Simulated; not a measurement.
# GaP (F-43m): a series of runs, part 2 of 2

Earlier steps stand in the parts before.

### 3 Band structure, r2SCAN+rVV10

The input, run.py:

```python
import json

import ase.io
import numpy as np
import spglib

import dft as az

atoms = ase.io.read("GaP.cif")
cell, frac, numbers = spglib.find_primitive((atoms.cell[:], atoms.get_scaled_positions(), atoms.numbers), symprec=1e-5)
atoms = ase.Atoms(numbers, cell=cell, scaled_positions=frac, pbc=True)

calculation = (
    az.Crystal.from_ase(atoms)
    .calculation()
    .kpoints(8, 8, 8)
    .functional("r2scan", dispersion="rvv10")
    .pseudopotentials(kind="nc")
    .scf(extra_bands=6)
    .occupations(method="fermi_dirac", width=0.025)
    .band_structure(path=(((0.0, 0.0, 0.0), (0.5, 0.0, 0.5), (0.5, 0.25, 0.75), (0.375, 0.375, 0.75), (0.0, 0.0,
        0.0), (0.5, 0.5, 0.5), (0.625, 0.25, 0.625), (0.5, 0.25, 0.75), (0.5, 0.5, 0.5), (0.375, 0.375, 0.75)),
        ((0.625, 0.25, 0.625), (0.5, 0.0, 0.5))), intervals=14)
    .density()
    .potential()
    .output_files(volumetric_format="npy")
    .fat_bands()
    .electron_localization_function()
    .forces()
    .stress()
    .band_table(publish=True)
)
outcome = calculation.run(threads=2, events_out="events.jsonl")

report = outcome.report
for line in open("events.jsonl"):
    event = json.loads(line)
    if event["event"] == "scf_iter":
        d = event["data"]
        print(f"SCF {d['iter']:3d}  HF = {d['harris_foulkes_ev']:.6f} eV  dr2 = {d['dr2_ev']:.2e} eV")
    elif event["event"] in ("relax_step", "md_step"):
        d = event["data"]
        print(f"{event['event']} {d['step']:3d}  E = {d['lagrangian_ev']:.6f} eV")
np.set_printoptions(precision=5, suppress=True, linewidth=110)
print("converged:", report["converged"], "after", report["n_iterations"], "iterations")
print(f"free energy {report['free_energy_ev']:.6f} eV, Fermi level {report['fermi_energy_ev']:.4f} eV")
for key in ("band_edges_ev", "magnetization_mub", "site_moments_mub", "site_moments_nc_mub", "forces_ev_ang",
                "stress_gpa", "kpoints_frac", "eigenvalues_ev"):
    if report.get(key) is not None:
        print(key, np.array(report[key]), sep="\n")
```

The input, GaP.cif:

```cif
data_GaP
_cell_length_a 5.45050000
_cell_length_b 5.45050000
_cell_length_c 5.45050000
_cell_angle_alpha 90.00000000
_cell_angle_beta 90.00000000
_cell_angle_gamma 90.00000000
_space_group_name_H-M_alt 'F-43m'
_space_group_name_Hall 'F -4 2 3'
_space_group_IT_number 216
loop_
_space_group_symop_operation_xyz
'x,y,z'
'y,-x,-z'
'-x,-y,z'
'-y,x,-z'
'x,-y,-z'
'y,x,z'
'-x,y,-z'
'-y,-x,z'
'z,x,y'
'-z,y,-x'
'z,-x,-y'
'-z,-y,x'
'-z,x,-y'
'z,y,x'
'-z,-x,y'
'z,-y,-x'
'y,z,x'
'-x,-z,y'
'-y,z,-x'
'x,-z,-y'
'-y,-z,x'
'x,z,y'
'y,-z,-x'
'-x,z,-y'
'x,y+1/2,z+1/2'
'y,-x+1/2,-z+1/2'
'-x,-y+1/2,z+1/2'
'-y,x+1/2,-z+1/2'
'x,-y+1/2,-z+1/2'
'y,x+1/2,z+1/2'
'-x,y+1/2,-z+1/2'
'-y,-x+1/2,z+1/2'
'z,x+1/2,y+1/2'
'-z,y+1/2,-x+1/2'
'z,-x+1/2,-y+1/2'
'-z,-y+1/2,x+1/2'
'-z,x+1/2,-y+1/2'
'z,y+1/2,x+1/2'
'-z,-x+1/2,y+1/2'
'z,-y+1/2,-x+1/2'
'y,z+1/2,x+1/2'
'-x,-z+1/2,y+1/2'
'-y,z+1/2,-x+1/2'
'x,-z+1/2,-y+1/2'
'-y,-z+1/2,x+1/2'
'x,z+1/2,y+1/2'
'y,-z+1/2,-x+1/2'
'-x,z+1/2,-y+1/2'
'x+1/2,y,z+1/2'
'y+1/2,-x,-z+1/2'
'-x+1/2,-y,z+1/2'
'-y+1/2,x,-z+1/2'
'x+1/2,-y,-z+1/2'
'y+1/2,x,z+1/2'
'-x+1/2,y,-z+1/2'
'-y+1/2,-x,z+1/2'
'z+1/2,x,y+1/2'
'-z+1/2,y,-x+1/2'
'z+1/2,-x,-y+1/2'
'-z+1/2,-y,x+1/2'
'-z+1/2,x,-y+1/2'
'z+1/2,y,x+1/2'
'-z+1/2,-x,y+1/2'
'z+1/2,-y,-x+1/2'
'y+1/2,z,x+1/2'
'-x+1/2,-z,y+1/2'
'-y+1/2,z,-x+1/2'
'x+1/2,-z,-y+1/2'
'-y+1/2,-z,x+1/2'
'x+1/2,z,y+1/2'
'y+1/2,-z,-x+1/2'
'-x+1/2,z,-y+1/2'
'x+1/2,y+1/2,z'
'y+1/2,-x+1/2,-z'
'-x+1/2,-y+1/2,z'
'-y+1/2,x+1/2,-z'
'x+1/2,-y+1/2,-z'
'y+1/2,x+1/2,z'
'-x+1/2,y+1/2,-z'
'-y+1/2,-x+1/2,z'
'z+1/2,x+1/2,y'
'-z+1/2,y+1/2,-x'
'z+1/2,-x+1/2,-y'
'-z+1/2,-y+1/2,x'
'-z+1/2,x+1/2,-y'
'z+1/2,y+1/2,x'
'-z+1/2,-x+1/2,y'
'z+1/2,-y+1/2,-x'
'y+1/2,z+1/2,x'
'-x+1/2,-z+1/2,y'
'-y+1/2,z+1/2,-x'
'x+1/2,-z+1/2,-y'
'-y+1/2,-z+1/2,x'
'x+1/2,z+1/2,y'
'y+1/2,-z+1/2,-x'
'-x+1/2,z+1/2,-y'
loop_
_atom_site_label
_atom_site_type_symbol
_atom_site_symmetry_multiplicity
_atom_site_Wyckoff_symbol
_atom_site_fract_x
_atom_site_fract_y
_atom_site_fract_z
_atom_site_occupancy
Ga1 Ga 4 a 0.0000000000 0.0000000000 0.0000000000 1
P1 P 4 c 0.2500000000 0.2500000000 0.2500000000 1
```

Potentials or basis: NC or PseudoDojo by element.

Launch:

```bash
$ python run.py
```

Wall time 25 s (2 threads of Arm Neoverse V2, shared host); peak memory 0.9 GiB.

The run converged. Its results:

| Property | Result |
| --- | --- |
| Free energy | -2306.5054 eV |
| Band gap on the k mesh | 1.82 eV, indirect (least direct gap 2.18 eV) |
| Band gap along the path | 1.78 eV, indirect (least direct gap 2.18 eV) |

Levels at the corners of the path, in eV from the valence-band top:
| point | band 5 | band 6 | band 7 | band 8 | band 9 | band 10 | band 11 | band 12 | band 13 | band 14 |
| --- | --- | --- | --- | --- | --- | --- | --- | --- | --- | --- |
| Γ | -14.55 | -13.08 | 0.00 | 0.00 | 0.00 | 2.18 | 4.09 | 4.09 | 4.09 | 9.25 |
| X | -14.52 | -9.93 | -7.07 | -2.84 | -2.84 | 1.87 | 2.00 | 11.20 | 11.20 | 11.92 |
| W | -14.54 | -9.83 | -6.86 | -3.74 | -3.58 | 5.03 | 5.19 | 6.48 | 6.52 | 12.34 |
| K | -14.53 | -9.97 | -6.85 | -4.12 | -2.39 | 2.41 | 5.12 | 8.72 | 8.73 | 9.89 |
| Γ | -14.55 | -13.08 | 0.00 | 0.00 | 0.00 | 2.18 | 4.09 | 4.09 | 4.09 | 9.25 |
| L | -14.54 | -10.88 | -6.93 | -1.19 | -1.19 | 1.91 | 5.00 | 5.00 | 8.77 | 11.52 |
| U | -14.53 | -9.97 | -6.85 | -4.12 | -2.39 | 2.41 | 5.12 | 8.72 | 8.73 | 9.89 |
| W | -14.54 | -9.83 | -6.86 | -3.74 | -3.58 | 5.03 | 5.19 | 6.48 | 6.52 | 12.34 |
| L | -14.54 | -10.88 | -6.93 | -1.19 | -1.19 | 1.91 | 5.00 | 5.00 | 8.77 | 11.52 |
| K | -14.53 | -9.97 | -6.85 | -4.12 | -2.39 | 2.41 | 5.12 | 8.72 | 8.73 | 9.89 |
| U | -14.53 | -9.97 | -6.85 | -4.12 | -2.39 | 2.41 | 5.12 | 8.72 | 8.73 | 9.89 |
| X | -14.52 | -9.93 | -7.07 | -2.84 | -2.84 | 1.87 | 2.00 | 11.20 | 11.20 | 11.92 |

Caveat: the rVV10 pressure on norm-conserving files is uncertain; the potentials were made for another functional, which shifts forces and pressure.

### 4 Projected density of states, PBEsol (cell strained at random at fixed volume)

The input, run.py:

```python
import json

import ase.io
import numpy as np

import dft as az

atoms = ase.io.read("POSCAR", format="vasp")

calculation = (
    az.Crystal.from_ase(atoms)
    .calculation()
    .basis(xc_grid=3)
    .kpoints(7, 6, 7)
    .functional("pbesol")
    .pseudopotentials(kind="nc", accuracy="stringent", xc_functional="pbesol")
    .scf(extra_bands=6)
    .mixing(preconditioner="ldos")
    .occupations(method="fermi_dirac", width=0.1)
    .density_of_states(energy_step=0.05, projected=True, nscf_kmesh=(11, 9, 11))
    .forces()
    .stress()
    .band_table(publish=True)
)
outcome = calculation.run(threads=2, events_out="events.jsonl")

report = outcome.report
for line in open("events.jsonl"):
    event = json.loads(line)
    if event["event"] == "scf_iter":
        d = event["data"]
        print(f"SCF {d['iter']:3d}  HF = {d['harris_foulkes_ev']:.6f} eV  dr2 = {d['dr2_ev']:.2e} eV")
    elif event["event"] in ("relax_step", "md_step"):
        d = event["data"]
        print(f"{event['event']} {d['step']:3d}  E = {d['lagrangian_ev']:.6f} eV")
np.set_printoptions(precision=5, suppress=True, linewidth=110)
print("converged:", report["converged"], "after", report["n_iterations"], "iterations")
print(f"free energy {report['free_energy_ev']:.6f} eV, Fermi level {report['fermi_energy_ev']:.4f} eV")
for key in ("band_edges_ev", "magnetization_mub", "site_moments_mub", "site_moments_nc_mub", "forces_ev_ang",
                "stress_gpa"):
    if report.get(key) is not None:
        print(key, np.array(report[key]), sep="\n")
```

The input, POSCAR:

```
GaP
1.0
   -0.0327080000      2.7113840000      2.7055750000
    2.7291790000     -0.0568850000      2.7297510000
    2.6844360000      2.6908170000     -0.0121410000
Ga P
1 1
Direct
    0.0000000000      0.0000000000      0.0000000000
    0.7500000000      0.7500000000      0.7500000000
```

Potentials or basis: PseudoDojo PBEsol stringent.

Launch:

```bash
$ python run.py
```

Wall time 1.8 min (2 threads of Arm Neoverse V2, shared host); peak memory 1.7 GiB.

Results (log left out):

| Property | Result |
| --- | --- |
| Free energy | -6936.6832 eV |
| Pressure | -0.5 GPa |
| Largest force | 0.229 eV/Å |
| Band gap on the k mesh | 1.43 eV, indirect (least direct gap 1.66 eV) |

Forces in eV/Å, atoms in the order of the input:
```
Ga   0.094 -0.010  0.208
P   -0.094  0.010 -0.208
```

Stress tensor (GPa, compression positive):
```
-0.41  2.51 -0.27
 2.51 -0.68  1.16
-0.27  1.16 -0.46
```

Levels at points of the mesh, in eV from the valence-band top:
| k point | band 9 | band 10 | band 11 | band 12 | band 13 | band 14 | band 15 | band 16 | band 17 | band 18 |
| --- | --- | --- | --- | --- | --- | --- | --- | --- | --- | --- |
| (0.00, 0.00, 0.00) | -14.50 | -12.57 | -0.10 | -0.04 | 0.00 | 1.66 | 3.57 | 3.82 | 4.00 | 8.55 |
| (0.00, -0.50, 0.00) | -14.49 | -10.61 | -6.71 | -1.08 | -1.06 | 1.73 | 4.60 | 4.77 | 8.12 | 10.59 |

States per cell in windows of 1 eV (zero at the valence-band top; states under -8 eV left out):
```csv
from (eV),total,P 3p,Ga 4p,Ga 4s,P 3s,Ga 3d
-8.0,0.00,0.00,0.00,0.00,0.00,0.00
-7.0,1.05,0.47,0.10,0.41,0.05,0.00
-6.0,0.48,0.22,0.06,0.14,0.06,0.00
-5.0,0.25,0.12,0.03,0.06,0.04,0.00
-4.0,1.11,0.64,0.36,0.06,0.04,0.01
-3.0,1.48,0.93,0.46,0.05,0.03,0.01
-2.0,1.28,0.89,0.34,0.02,0.01,0.01
-1.0,0.35,0.27,0.07,0.00,0.00,0.00
0.0,0.00,0.00,0.00,0.00,0.00,0.00
1.0,0.15,0.02,0.06,0.03,0.02,0.00
2.0,1.44,0.35,0.41,0.34,0.19,0.00
3.0,0.97,0.25,0.31,0.17,0.10,0.00
4.0,1.54,0.35,0.71,0.11,0.08,0.00
5.0,1.34,0.31,0.59,0.06,0.04,0.00
6.0,0.96,0.20,0.38,0.04,0.05,0.00
7.0,1.18,0.19,0.35,0.04,0.05,0.00
```

Caveat: odd divisions of the mesh miss points on the zone boundary, where band edges often lie, so the gap on the mesh can be too wide.

### 5 The runs side by side

| task | level | potentials or basis | cell | k mesh | cutoff (eV) | smearing | points for each segment of the path | other keys | gap on the mesh (eV) | pressure (GPa) | largest force (eV/Å) |
| --- | --- | --- | --- | --- | --- | --- | --- | --- | --- | --- | --- |
| band structure | BLYP | PseudoDojo PBEsol stringent | atoms moved at random, drawn with an rms of 0.1 Å | 7 × 7 × 7 | 1551 | fixed | 14 | - | 1.31 | 6.3 | 0.91 |
| band structure | r2SCAN+rVV10 | NC or PseudoDojo by element | as given | 8 × 8 × 8 | 1088 | fermi-dirac 0.025 eV | 14 | - | 1.82 | - | - |
| projected density of states | PBEsol | PseudoDojo PBEsol stringent | cell strained at random at fixed volume | 7 × 6 × 7 | 1551 | fermi-dirac 0.1 eV | - | scf.mixing.preconditioner = ldos; basis.xc_grid = 3 | 1.43 | -0.5 | 0.23 |

Alike in all rows: no spin polarisation.

Caveats: the potentials were made for another functional, which shifts forces and pressure (some runs); the rVV10 pressure on norm-conserving files is uncertain (some runs); odd divisions of the mesh miss points on the zone boundary, where band edges often lie, so the gap on the mesh can be too wide (some runs).

Absolute energies hang on the potentials; compare differences alone.

### 6 How close it comes

Step 3. Measured gap of GaP: 2.34 eV (indirect; 10 K; quoted in “Stacking defects in GaP nanowires: Electronic structure and optical properties”, 2018, arxiv:1810.01194). This calculation gives 1.78 eV (-0.56 eV). Spin-orbit coupling on Ga is left out. The value is that of r2SCAN+rVV10, without temperature or zero-point motion.
